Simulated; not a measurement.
Crystal: CdTe.

```
Te Cd
1.0
     4.63327    0.00000    0.00000
    -2.31663    4.01253    0.00000
     0.00000    0.00000    7.60243
Te Cd
2 2
Direct
  0.66667 0.33333 0.87464
  0.33333 0.66667 0.37464
  0.66667 0.33333 0.50036
  0.33333 0.66667 0.00036
```

Measurements of this composition are mostly on another form, of space group No. 216.

Base run:

* Program: an electronic-structure code
* Functional: r2SCAN
* Potentials or basis: all-electron LAPW, scalar-relativistic
* Cutoff: 226 eV (chosen from the basis error)
* Basis error allowed: 0.002 eV/atom
* k mesh: 7 × 7 × 4
* Occupations: fermi-dirac, width 0.05 eV
* Spin: no spin polarisation

Its results: band gap on the k mesh 1.21 eV, direct; pressure -0.1 GPa.

The run is repeated on the same cell with these changes: functional from r2SCAN to LDA. What comes out?

Band gap on the k mesh 0.43 eV, direct; pressure -2.7 GPa.

r2SCAN gives the wider gap, since meta-GGAs in the generalised Kohn-Sham scheme recover part of the derivative discontinuity.

Caveats: spin-orbit coupling is left out, which moves the levels of the heavy elements.

Wall times with 4 atoms in the input: LDA band structure, 29 s; r2SCAN band structure, 35 s. They ran on 2 threads of Intel Xeon Platinum 8375C (Ice Lake). This isn't a like-for-like benchmark. The hosts were shared, and the program was a development build.
